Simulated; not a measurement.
Notes on Co3W

```
CELL_PARAMETERS angstrom
2.55006 4.41683 0.00000
-2.55006 4.41683 0.00000
0.00000 0.00000 4.10400
ATOMIC_POSITIONS crystal
Co 0.83300 0.83300 0.25000
Co 0.16700 0.66600 0.75000
Co 0.33400 0.83300 0.25000
Co 0.16700 0.16700 0.75000
Co 0.83300 0.33400 0.25000
Co 0.66600 0.16700 0.75000
W 0.33330 0.33340 0.25000
W 0.66660 0.66670 0.75000
```

Single point with PBE, no spin polarisation. Cutoff 420 eV, PAW datasets, 8×8×8 Γ-centred k mesh, fermi-dirac filling (width 0.1 eV).

Problem. Give the Bader charges.

Solution. Bader charges in e: Co -0.24, W +0.71. In the mean W gives up most and Co takes most, against the order of Pauling's electronegativities.

Problem. Is it stable against the elements?

Solution. -0.07 eV an atom against the elements' usual phases (free molecules for gases, crystals otherwise, with no correction for O₂ or N₂), so it is bound against them; other compounds may still compete. Relaxing would lower it.

Problem. Describe some of the short contacts.

Solution. Co–W at 2.52 Å: least valence density 0.44 e/Å³ and ELF 0.34 there. Co–Co at 2.53 Å: least valence density 0.34 e/Å³ and ELF 0.30 there. Both are smooth PAW fields, read partly inside the augmentation spheres.

Problem. What does the stress say?

Solution. The pressure is 1.1 GPa (compression positive), so with the atoms held at these fractions the cell would first expand; the forces are large, so a full relaxation may end otherwise. The principal stresses 0.4, 1.4, 1.4 GPa differ, so its shape would change too.

Problem. Metal or insulator?

Solution. It is a metal, with about 8.2 states/eV a cell as the mean within 0.25 eV of the Fermi level, mostly Co d (94 %).

Problem. Where is the largest force?

Solution. The largest is on Co3 (and as large on other atoms): 0.83 eV/Å, components (-0.72, -0.41, 0.00). It makes 126° with the line to a nearest neighbour, W8 at 2.52 Å.

Origin: a database entry at a rescaled volume. Caveats: no spin polarisation, so a magnetic state may lie lower.

The run behind this (8 atoms in its input) took 1.7 min (wall time) on one thread (processor not recorded). The program was a development build.
